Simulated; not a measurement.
## OsSi: strain energy, fitted

OsSi, Pm-3m, a = 2.936 Å. The structure is a Materials Project entry; whether it is the stable form wasn't checked. The program: r2SCAN, PAW, 500 eV, Γ-centred 14×14×14 mesh on 2 atoms, Gaussian smearing 0.10 eV; no spin polarisation. Series: strain along c alone, the other axes held, atoms fixed by symmetry; x is the strain in per cent. y is the free energy over the unstrained cell, V0 = 12.650 Å³/atom.

| x (%) | y (meV/atom) |
| --- | --- |
| -6.0 | ? |
| -4.0 | 43.51 |
| -2.0 | 10.26 |
| 0.0 | 0.00 |
| 2.0 | 9.26 |
| 4.0 | 35.22 |
| 6.0 | 75.34 |

Q: Fit y = c2 x² + c3 x³ to the other rows, turn c2 into a modulus, and predict the missing energy.

A: Least squares on the rows shown. y = 2.4650 x² − 0.062439 x³. In eV per unit strain² c2 is 24.65; this is C33 with relaxed ions (E = ½ C33 V0 ε²): 2 × 24.65 × 160.2 / (12.650) = 624 GPa. At x = -6.0 the fit asked for gives 102.23 meV/atom. The run gave 103.81 meV/atom, so the fit is 1.58 meV/atom too low, 1.5 % of the span of the series, against an rms of 0.13 meV/atom on the fitted rows. The row lies outside the fitted range. With a term in x⁴ added, a fit to the same known rows predicts 103.35 meV/atom, so most of the miss is curvature that the known rows already hold.

Spin–orbit coupling is left out, which can shift energies with elements as heavy as these.

Cost: 7 of the runs behind this (r2SCAN single point; inputs of 2 atoms) needed 6.6 to 18 s of wall time each (median 15 s), on one thread (processor not recorded). The program was a development build.
